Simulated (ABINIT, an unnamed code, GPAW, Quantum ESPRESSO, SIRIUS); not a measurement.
**TaRu: 5 runs at one level of theory**

```
CELL_PARAMETERS angstrom
3.18700 0.00000 0.00000
0.00000 3.18700 0.00000
0.00000 0.00000 3.18700
ATOMIC_POSITIONS crystal
Ta 0.50000 0.50000 0.50000
Ru 0.00000 0.00000 0.00000
```

Alike in all runs: task single point; functional PBEsol; k mesh 8 × 8 × 8; occupations fermi-dirac, width 0.05 eV; no spin polarisation; no spin-orbit coupling. Pressure is positive in compression and, in plane waves, holds the error of the finite cutoff.

```tsv
program and potentials	plane-wave cutoff (eV)	notes	band gap (eV)	pressure (GPa)
GPAW, PAW data sets generated for this functional	600	-	no gap	-10.56
SIRIUS, PseudoDojo 0.4.1 PBEsol standard (scalar relativistic)	1152	-	?	?
ABINIT, PseudoDojo NC SR PBEsol v0.4.1 standard	1143	-	no gap	-10.51
unnamed code, all-electron LAPW, scalar-relativistic	-	-	no gap	-10.59
Quantum ESPRESSO, GBRV 1.5 PBEsol	762	-	no gap	-10.99
```

Task: Estimate from the other rows what the run with SIRIUS, PseudoDojo 0.4.1 PBEsol standard (scalar relativistic) gave.

Result: No band gap; pressure -10.50 GPa. The other rows, which needn't bracket it: pressure -10.99 to -10.51.

The unnamed code was a development build. The version of Quantum ESPRESSO was 7.5.
